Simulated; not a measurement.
## A vibration from a frozen displacement in KTaO3

Method: DFT r2SCAN, scalar-relativistic, plane waves, PAW. The runs took a 500 eV cutoff, a Γ-centred 6×6×6 mesh and Gaussian smearing (0.05 eV). Spin–orbit coupling is left out, which matters for the heavy elements here. No spin polarisation. Energies are free energies at this smearing, counted from the undisturbed cell; pressure is positive in compression.

Zero of the scan (as given, not relaxed at this level; it stands at 0.3 GPa):

```xyz
5
Lattice="3.9883 0.0000 0.0000 0.0000 3.9883 0.0000 0.0000 0.0000 3.9883" Properties=species:S:1:pos:R:3 pbc="T T T"
K     1.9942    1.9942    1.9942
Ta    0.0000    0.0000    0.0000
O     1.9942    0.0000    0.0000
O     0.0000    1.9942    0.0000
O     0.0000    0.0000    1.9942
```

Every Ta atom is moved by x along the Cartesian unit vector (-1.000, 0.000, 0.000); the cell and all other atoms stay fixed. The cell's volume is 63.44 Å³; the moved atoms weigh 180.948 u together and the others 87.095 u. Some rows repeat others by symmetry and weren't run.

```
  x (Å)  ΔE (meV/cell) total force on the moved atoms along the move (eV/Å) pressure (GPa)
-0.3000         592.18                                                6.9839          9.3327
-0.2625         369.82                                                4.9491          6.9453
-0.2250         215.73                                                3.3357          4.9942
-0.1875         114.93                                                2.0997          3.4386
-0.1500          54.05                                                1.2000          2.2391
-0.1125          21.25                                                0.5949          1.3566
-0.0750           6.33                                                0.2375          0.7566
-0.0375           1.09                                                0.0670          0.4097
 0.0000           0.00                                                0.0000          0.2965
 0.0375           1.09                                               -0.0670          0.4097
 0.0750           6.33                                               -0.2375          0.7566
 0.1125          21.25                                               -0.5949          1.3566
 0.1500          54.05                                               -1.2000          2.2391
 0.1875         114.93                                               -2.0997          3.4386
 0.2250         215.73                                               -3.3357          4.9942
 0.2625         369.82                                               -4.9491          6.9453
 0.3000         592.18                                               -6.9839          9.3327
```

Problem. What frequency belongs to this motion?

Solution. The force constant is k = −dF/dx = 1.787 eV/Å², from the parabola through x = -0.0375, 0 and 0.0375. In every cell the moved atoms swing against the rest, so the mass is μ = m₁m₂/(m₁ + m₂) = 58.795 u, and ν̃ = 521.5 cm⁻¹ × √(|k|/μ) = 91 cm⁻¹. The pattern needn't be a normal mode: ν̃² is then a weighted mean of the squared nonzero frequencies at the zone centre of this cell, taken without macroscopic field, so it lies between the lowest and the highest of them.

Problem. How far does the harmonic law reach?

Solution. At x = -0.300 Å, kx²/2 = 80.40 meV against the computed 592.18 meV (+636.5 %): the well stiffens in this direction at large amplitude.

Many cubic perovskites lower their energy by tilts or polar distortions; a scan of this one displacement doesn't rule them out.

Run times: 9 of the runs behind this (r2SCAN single point; inputs of 5 atoms) took 7.1 to 23 s of wall time each (median 15 s), on one thread of Arm Neoverse V1. Launch command: `dft run input.yaml --threads 1 --pin off --max-ram 2560MiB --backend cpu --events-out ev --progress --plain --runs-dir out`. The hosts were shared, so the times are rough. The program was a development build.
